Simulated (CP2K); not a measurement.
**SiO2 in CP2K: the effect of functional**

Crystal: SiO2.

```
CELL_PARAMETERS angstrom
5.06339 0.00000 0.00000
0.21527 5.05881 0.00000
-2.63933 -2.52940 3.50342
ATOMIC_POSITIONS crystal
Si 0.75000 0.25000 0.50000
Si 0.00000 0.00000 0.00000
O 0.87500 0.02821 0.65321
O 0.77821 0.12500 0.15321
O 0.97179 0.62500 0.84679
O 0.37500 0.22179 0.34679
```

The cell comes from a database or a generator and needn't be the stable form of this composition.

Alike in all runs:

```yaml
Program: CP2K 2026.2
Task: single point
Potentials_or_basis: POTENTIAL_UZH Si GTH-PBE-q4, O GTH-PBE-q6; DZVP-MOLOPT-PBE-GTH basis
Density_cutoff: 11565 eV
k_mesh: 8 × 8 × 8
Occupations: fermi-dirac, width 0.05 eV
Spin: no spin polarisation
```

```csv
functional,gap on the mesh (eV),pressure (GPa),largest force (eV/Å)
LDA,?,?,?
PBEsol,6.59,4.1,0.32
BLYP,6.73,5.3,0.35
HLE16,7.92,-18.7,1.50
RPBE,6.79,5.3,0.32
SCAN,7.17,0.8,0.18
```

Q: What does the run with functional LDA give?

A: gap on the mesh 6.44 eV; pressure 3.6 GPa; largest force 0.33 eV/Å.

Caveats: the potentials were made for another functional, which shifts forces and pressure; the basis of atomic orbitals isn't converged, which shifts pressures, moduli and gaps; the potentials were made for a functional far from this one (some runs).

A k mesh can miss the band edges.

Runs at the PBE level aren't shown here.

Wall-clock times with 6 atoms in the input: LDA single point, 23 s; BLYP single point, 24 s; PBEsol single point, 27 s; RPBE single point, 27 s; HLE16 single point, 28 s; SCAN single point, 49 s. They ran on 2 MPI ranks of Arm Neoverse V2. The times give a sense of scale, and aren't a controlled comparison. The hosts were shared with other jobs, which can slow a run.
